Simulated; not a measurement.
An 8-atom cell of ZnCd3S4 (P-43m) from a materials database, relaxed with r2SCAN in a plane-wave code: it is cubic, P-43m (No. 215); conventional cell a = 5.753 Å, 23.80 Å³ an atom. Around Zn lie 4 S at 2.36 Å; around Cd lie 4 S at 2.54 Å; around S lie 1 Zn at 2.36 Å and 3 Cd at 2.54 Å. The primitive cell holds 8 atoms in 190.42 Å³. (Simulation; no magnetic order is allowed.)

Computed values: Without spin-orbit coupling PBE's valence top is a threefold level at Γ and the gap is 1.277 eV; with it the level splits into four states above two, Δ₀ = 0.052 eV apart. HSE06 (4×4×4) gives a least gap of 2.33 eV, direct. In PBE's bands the lowest conduction level rises by 0.080 eV from Γ to the point 0.0546 1/Å along Γ–X; the direct gap at Γ is 1.28 eV. r2SCAN's ε∞ is 5.52.

**What is the density?** The cell holds 1 Zn, 3 Cd, 4 S: M = 1×65.380 + 3×112.414 + 4×32.060 = 530.86 u in V = 190.42 Å³. ρ = 1.66054 × M/V = 1.66054 × 530.86/190.42 = 4.629 g/cm³, for the static r2SCAN lattice.

**If the centre of gravity stays and the conduction band doesn't move, what gap follows with spin-orbit coupling?** The fourfold level rises by Δ₀/3 = 0.017 eV and the twofold one falls by 2Δ₀/3, so E_g ≈ 1.277 − 0.017 = 1.260 eV. The PBE+SOC run gives 1.260 eV, 0.000 eV from the estimate.

**At what wavelength does absorption set in by HSE06, excitons left aside?** λ = 1239.84 eV nm/E: 532 nm for the least gap. The direct edge lies in the visible range.

**Estimate the electron mass at Γ from the rise of PBE's conduction level.** A parabola gives m*/mₑ = (ħ²/2mₑ) k²/ΔE = 3.810 × 0.0546²/0.080 = 0.142. The band flattens away from Γ; with E(1 + E/E_g) = ħ²k²/2m* the mass at the edge is 0.142/(1 + 0.080/1.28) = 0.134 (1/E_g is only a rough value for the bending). It is PBE's mass, and a gap that is too small makes it too light.

**What refractive index and reflectivity at normal incidence follow, below the gap and above the phonons?** n = √5.52 = 2.349; R = ((n − 1)/(n + 1))² = (1.349/3.349)² = 16.2 % a face.

Only the levels marked +SOC include spin-orbit coupling.

The meshes of the hybrids are coarse, so their gaps aren't converged to the digits shown.

Cost: 6 timed runs behind this (inputs of 8 atoms) took 7.2 s to 1.8 min of wall time each (median 22 s), on 4 threads of Arm Neoverse V2. Of these: PBE relaxation, 7.2 s; PBE band structure, 10 s; r2SCAN relaxation, 18 s; HSE06 single point, 1.8 min. Launch command: `dft run input.yaml --threads 4 --pin off --max-ram 5529MiB --backend cpu --events-out ev --progress --plain --runs-dir out`. The times give a sense of scale, and aren't a controlled comparison. The hosts were shared, so the times are rough. The program was a development build.
